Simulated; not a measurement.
# ZnPt: what the functional changes

Aim: hold the geometry of ZnPt and change the functional (LDA, PBEsol, r²SCAN), with LAPW and PAW, to see how pressure and electronic structure move.

Program: an electronic-structure code. Level of theory: DFT, scalar-relativistic, functionals as named in each step. These are calculated values, not measurements.

## (1) The structure to begin with

The structure is tetragonal, space group P4/mmm (No. 123). Conventional cell: a = 2.864 Å, b = 2.864 Å, c = 3.510 Å, α = 90.00°, β = 90.00°, γ = 90.00°. Zn (site symmetry 4/mmm) has 8 Pt at 2.68 Å and 4 Zn at 2.86 Å as nearest neighbours. Around Pt (site symmetry 4/mmm) lie 8 Zn at 2.68 Å and 4 Pt at 2.86 Å.

Coordinates:

```
CELL_PARAMETERS angstrom
2.86400 0.00000 0.00000
0.00000 2.86400 0.00000
0.00000 0.00000 3.51000
ATOMIC_POSITIONS crystal
Zn 0.50000 0.50000 0.50000
Pt 0.00000 0.00000 0.00000
```

Atoms are numbered in the order of the input: Zn1, Pt2.

## (2) LDA, LAPW

Contents of input.yaml:

```yaml
crystal:
  lattice:
    - [2.864, 0.0, 0.0]
    - [0.0, 2.864, 0.0]
    - [0.0, 0.0, 3.51]
  atoms:
    - { symbol: Zn, position: [0.5, 0.5, 0.5] }
    - { symbol: Pt, position: [0.0, 0.0, 0.0] }
kpoints:
  mp_grid: { grid: [14, 14, 12] }
  band_path:
    path:
      - [0.0, 0.0, 0.0]
      - [0.0, 0.5, 0.0]
      - [0.5, 0.5, 0.0]
      - [0.0, 0.0, 0.0]
      - [0.0, 0.0, 0.5]
      - [0.0, 0.5, 0.5]
      - [0.5, 0.5, 0.5]
      - [0.0, 0.0, 0.5]
      - [0.0, 0.5, 0.0]
    npoints: 5
scf:
  occupations: { method: fermi_dirac, width: 0.03 }
hamiltonian:
  xc: lda
  pseudopotentials: { kind: all_electron, lapw: { basis_error: 0.00025 } }
output:
  forces: true
  stress: true
  eigenvalues: true
```

## (3) LDA, PAW

input.yaml: that of step 2 with these lines changed.

```diff
@@ -26,3 +26,3 @@
   xc: lda
-  pseudopotentials: { kind: all_electron, lapw: { basis_error: 0.00025 } }
+  pseudopotentials: { kind: paw }
 output:
@@ -31 +31,2 @@
   eigenvalues: true
+  efg: { contact_densities: true }
```

## (4) PBEsol, LAPW

input.yaml: that of step 3 with these lines changed.

```diff
@@ -25,4 +25,4 @@
 hamiltonian:
-  xc: lda
-  pseudopotentials: { kind: paw }
+  xc: pbesol
+  pseudopotentials: { kind: all_electron, lapw: { basis_error: 0.00025 } }
 output:
@@ -31,2 +31 @@
   eigenvalues: true
-  efg: { contact_densities: true }
```

## (5) PBEsol, PAW

input.yaml: that of step 4 with these lines changed.

```diff
@@ -26,3 +26,3 @@
   xc: pbesol
-  pseudopotentials: { kind: all_electron, lapw: { basis_error: 0.00025 } }
+  pseudopotentials: { kind: paw }
 output:
@@ -31 +31,2 @@
   eigenvalues: true
+  efg: { contact_densities: true }
```

## (6) r²SCAN, LAPW

input.yaml: that of step 5 with these lines changed.

```diff
@@ -25,4 +25,4 @@
 hamiltonian:
-  xc: pbesol
-  pseudopotentials: { kind: paw }
+  xc: r2scan
+  pseudopotentials: { kind: all_electron, lapw: { basis_error: 0.00025 } }
 output:
@@ -31,2 +31 @@
   eigenvalues: true
-  efg: { contact_densities: true }
```

## (7) r²SCAN, PAW

input.yaml: that of step 6 with these lines changed.

```diff
@@ -26,3 +26,3 @@
   xc: r2scan
-  pseudopotentials: { kind: all_electron, lapw: { basis_error: 0.00025 } }
+  pseudopotentials: { kind: paw }
 output:
@@ -31 +31,2 @@
   eigenvalues: true
+  efg: { contact_densities: true }
```

(Steps that only read results are left out.)

What does the calculation give? Wanted: pressure, LDA; pressure, PBEsol; pressure, r²SCAN.

The runs gave:

| quantity | value |
| --- | --- |
| pressure, LDA (LAPW) | -10.99 GPa |
| pressure, PBEsol (LAPW) | -5.84 GPa |
| pressure, r²SCAN (LAPW) | -3.25 GPa |

In words: LAPW pressures run LDA (-11.0 GPa) < PBEsol (-5.8 GPa) < r²SCAN (-3.2 GPa); a lower pressure means a smaller equilibrium volume. Over the pairs set side by side here (LDA, PBEsol, r²SCAN), PAW stays within 0.02 GPa of LAPW. Spin-orbit coupling is left out, though the cell holds Pt; in elements this heavy it can shift bands and gaps by tenths of an eV.

Cost: 6 timed runs behind this (inputs of 2 atoms) took 8 s to 1.8 min of wall time each (median 60 s), on one thread (processor not recorded). The program was a development build.
